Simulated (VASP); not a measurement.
Runs of VASP 6.6.1 on TaO2. Symmetry: P4_2/mnm, No. 136, tetragonal system. Conventional cell: a = 4.952 Å, b = 4.952 Å, c = 2.855 Å, α = 90.00°, β = 90.00°, γ = 90.00°. Around Ta (site symmetry mmm) lie 6 O at 2.01 to 2.07 Å. Around O (site symmetry m2m) lie 3 Ta at 2.01 to 2.07 Å. The cell comes from a database or a generator and needn't be the stable form of this composition.

| level | potentials or basis | k mesh | cutoff (eV) | smearing | gap on the mesh (eV) | pressure (GPa) | largest force (eV/Å) |
| --- | --- | --- | --- | --- | --- | --- | --- |
| PBEsol | VASP PAW PBE potentials, release 64 (Ta_pv, O) | 8 × 8 × 12 | 520 | gaussian 0.5 eV | none | 0.5 | 0.05 |
| PBEsol | VASP PAW PBE potentials, release 64 (Ta_pv, O_h) | 8 × 8 × 12 | 900 | gaussian 0.1 eV | none | -0.3 | 0.01 |
| r2SCAN | VASP PAW PBE potentials, release 64 (Ta_pv, O) | 8 × 8 × 12 | 520 | gaussian 0.1 eV | none | (c) | (a) |
| PBEsol | VASP PAW PBE potentials, release 64 (Ta_pv, O) | 8 × 8 × 12 | 700 | gaussian 0.1 eV | none | 0.0 | - |
| PBEsol | VASP PAW PBE potentials, release 64 (Ta_pv, O) | 12 × 12 × 18 | 520 | gaussian 0.1 eV | none | (b) | 0.02 |

Alike in all rows: task single point; no spin polarisation; cell as given.

Estimate the missing entries.

(a) 0.30; (b) 0.2; (c) 2.6.

Caveats: the PAW data sets were made with another functional, which shifts forces and pressure a little; the cutoff is under 1.25 times the usual one of these potentials, so pressure, stress and relaxed cells hold a basis-set (Pulay) error (some runs).

A k mesh can miss the band edges, and the runs leave out spin-orbit coupling on Ta.

A gap of «none» marks a metal or a gap under the smearing width.

Wall times with 6 atoms in the input: PBEsol single point (4 runs), 75 s to 3.6 min each; r2SCAN single point, 6.2 min. They ran on one MPI rank of Intel Xeon 6975P-C (Granite Rapids). Launch command: `mpirun -np 1 vasp_std > vasp.out`. This isn't a like-for-like benchmark. The hosts were shared, so the times are rough.
